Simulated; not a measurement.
Set up this calculation, as the native input.

| Quantity | Value |
| --- | --- |
| Task | band structure |
| Functional | r2SCAN |
| Potentials or basis | all-electron LAPW, scalar-relativistic |
| Cutoff | 344 eV (chosen from the basis error) |
| Basis error allowed | 0.002 eV/atom |
| k mesh | 8 × 5 × 6 |
| Occupations | fermi-dirac, width 0.05 eV |
| Spin | no spin polarisation |

Crystal: SnO.

```xyz
4
Lattice="3.3550 0.0000 0.0000 0.0000 5.6741 0.0000 0.0000 0.0000 4.2220" Properties=species:S:1:pos:R:3 pbc="T T T"
Sn    1.6775    4.3582    0.0555
Sn    0.0000    1.3159    2.1665
O     1.6775    0.6171    1.0000
O     0.0000    5.0570    3.1110
```

The cell comes from a database or a generator and needn't be the stable form of this composition.

The input as run:

input.yaml

```yaml
crystal:
  lattice:
    - [3.355005, 0.0, 0.0]
    - [0.0, 5.674104, 0.0]
    - [0.0, 0.0, 4.22197]
  atoms:
    - { symbol: Sn, position: [0.5, 0.768091, 0.013144] }
    - { symbol: Sn, position: [0.0, 0.231909, 0.513144] }
    - { symbol: O, position: [0.5, 0.10875, 0.236857] }
    - { symbol: O, position: [0.0, 0.89125, 0.736857] }
kpoints:
  mp_grid: { grid: [8, 5, 6] }
  band_path:
    path:
      - [0.0, 0.0, 0.0]
      - [-0.5, 0.0, 0.0]
      - [-0.5, 0.0, -0.5]
      - [0.0, 0.0, -0.5]
      - [0.0, 0.0, 0.0]
      - [0.0, -0.5, 0.0]
      - [-0.5, -0.5, 0.0]
      - [-0.5, -0.5, -0.5]
    npoints: 12
scf:
  occupations: { method: fermi_dirac, width: 0.05 }
hamiltonian:
  xc: r2scan
  pseudopotentials: { kind: all_electron, lapw: { basis_error: 0.002 } }
output:
  forces: true
  stress: true
  eigenvalues: true
```

Potentials or basis: all-electron LAPW, scalar-relativistic.

The run is started by

```sh
$ dft run input.yaml --threads 2 --pin off --max-ram 8192MiB --backend cpu --events-out ev --progress --plain --runs-dir out
```

Results of the run:

The pressure is -3.0 GPa and the largest force is 0.636 eV/Å. The band gap on the k mesh is 1.81 eV, indirect (least direct gap 2.39 eV) and the band gap along the path is 1.69 eV, indirect (least direct gap 2.34 eV).

Caveat: spin-orbit coupling is left out, which moves the levels of the heavy elements; the mesh misses the band edges, which the band path finds closer together.

Wall time 43 s on 2 threads of Intel(R) Xeon(R) 6975P-C (Granite Rapids), with other jobs on the host, peak memory 0.74 GiB.
